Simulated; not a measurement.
A run of the program is set up as follows.

File input.yaml:

```yaml
crystal:
  lattice:
    - [1.3792149729, 0.7962901359, 4.4952460509]
    - [-1.3792149729, 0.7962901359, 4.4952460509]
    - [0.0, -1.5925802718, 4.4952460509]
  atoms:
    - { symbol: Pd, position: [0.0, 0.0, 0.0] }
    - { symbol: Rh, position: [0.5, 0.5, 0.5] }
kpoints:
  mp_grid: { grid: [11, 11, 11] }
  band_path:
    path: [[0.0, 0.0, 0.0], [0.5, 0.0, 0.0], [0.5, 0.187585838, -0.187585838]]
    npoints: 12
scf:
  occupations: { method: fermi_dirac, width: 0.05 }
hamiltonian:
  xc: pbesol
  pseudopotentials: { kind: all_electron, lapw: { basis_error: 0.001 } }
output:
  forces: true
  stress: true
  eigenvalues: true
```

Potentials or basis: all-electron LAPW, scalar-relativistic.

The run is started by

```bash
$ dft run input.yaml --threads 1 --pin off --max-ram 3072MiB --backend cpu --events-out ev --progress --plain --runs-dir out
```

**Question.** Predict the band gap along the path.

**Answer.** None (metal or under the smearing width).

**Question.** Estimate the pressure.

**Answer.** -11.7 GPa.

Stress tensor (GPa, compression positive):
```
-12.05   0.00   0.00
  0.00 -12.05   0.00
  0.00   0.00 -11.11
```

Timing: the PBEsol band structure behind this (2 atoms in its input) took 1.9 min (wall time) on one thread of Intel Xeon at 2.5 GHz (Skylake/Cascade Lake), with a peak memory of 0.65 GiB. The host was shared with other jobs. The program was a development build.
